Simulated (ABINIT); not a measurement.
Runs of ABINIT 10.8.3 (patched build) on ScS. It takes space group Fm-3m (No. 225, cubic). Conventional cell: a = 5.166 Å, b = 5.166 Å, c = 5.166 Å, α = 90.00°, β = 90.00°, γ = 90.00°. Sc (site symmetry m-3m) is surrounded by 6 S at 2.58 Å. S (site symmetry m-3m) has 6 Sc at 2.58 Å as nearest neighbours. 

```tsv
task	level	potentials or basis	k mesh	cutoff (eV)	fine-grid cutoff	dispersion computed by	gap on the mesh (eV)	pressure (GPa)	V0 of scaled cells (Å³/atom)	B0 (GPa)
equation of state	PBEsol	JTH PAW PBE v2.0	9 × 9 × 9	408	816.342 eV	-	-	-	(a)	109
equation of state	BLYP+D3	JTH PAW PBE v2.0	9 × 9 × 9	544	1088.46 eV	-	-	-	18.01	96
single point	PBE	JTH PAW PBE v2.0	12 × 12 × 12	544	1088.46 eV	-	none	3.1	-	-
equation of state	PBE	JTH PAW PBE v2.0	9 × 9 × 9	408	816.342 eV	-	-	-	(b)	99
equation of state	AM05	JTH PAW PBE v2.0	9 × 9 × 9	544	1088.46 eV	-	-	-	17.06	108
band structure	r2SCAN	JTH PAW LDA v2.0	9 × 9 × 9	653	1251.72 eV	-	none	(c)	-	-
equation of state	revPBE+D3	JTH PAW PBE v2.0	9 × 9 × 9	544	1088.46 eV	-	-	-	17.45	103
band structure	PBE	PseudoDojo NC SR PBE v0.5 standard	9 × 9 × 9	1061	-	-	none	3.1	-	-
equation of state	revPBE+D4	JTH PAW PBE v2.0	9 × 9 × 9	544	1088.46 eV	dftd4 4.3.1	-	-	16.93	108
```

Alike in all rows: no spin polarisation; cell as given; smearing fermi-dirac 0.05 eV.

Question: Fill in the values left out.

Answer: (a) 17.09; (b) 17.77; (c) 2.7.

Caveats: pressures at fixed basis lie under the slope of the energies (some runs); the PAW data sets were made with another functional, which shifts forces and pressure a little (some runs).

A gap of «none» marks a metal or a gap under the smearing width.

Cost: 9 timed runs behind this (inputs of 2 atoms) took 38 s to 6.4 min of wall time each (median 1.9 min), on one thread of Arm Neoverse V1. For example: PBE single point, 38 s; PBEsol equation of state, 91 s; revPBE+D3 equation of state, 1.8 min; AM05 equation of state, 2.1 min; revPBE+D4 equation of state, 2.5 min; r2SCAN band structure, 6.4 min. Launch command of the longest: `abinit run.abi > log 2>&1`. This isn't a like-for-like benchmark. The hosts were shared, so the times are rough.
